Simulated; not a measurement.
## SnTe: equation of state with r2SCAN

The system is SnTe.

```xyz
2
Lattice="0.0000 3.1509 3.1509 3.1509 0.0000 3.1509 3.1509 3.1509 0.0000" Properties=species:S:1:pos:R:3 pbc="T T T"
Te    3.1509    3.1509    3.1509
Sn    0.0000    0.0000    0.0000
```

```
Program             : unnamed code
Task                : equation of state
Functional          : r2SCAN
Potentials or basis : all-electron LAPW, scalar-relativistic
Basis error allowed : 0.001 eV/atom
k mesh              : 7 × 7 × 7
Occupations         : fermi-dirac, width 0.05 eV
Spin                : no spin polarisation
```

- Equilibrium volume: 32.31 Å³/atom
- Bulk modulus: 44 GPa
- Pressure derivative of the bulk modulus: 4.4

Energy against volume, from the lowest point:
```
volume (Å³/atom)  energy (meV/atom)
          29.404              42.04
          30.030              24.84
          30.656              12.51
          31.281               4.53
          31.907               0.50
          32.532               0.00
          33.158               2.69
```

All runs of the series together: 32 s on 1 thread of Intel(R) Xeon(R) 6975P-C (Granite Rapids), with other jobs on the host.

 The run has no spin-orbit coupling, so splittings on Te are missing.
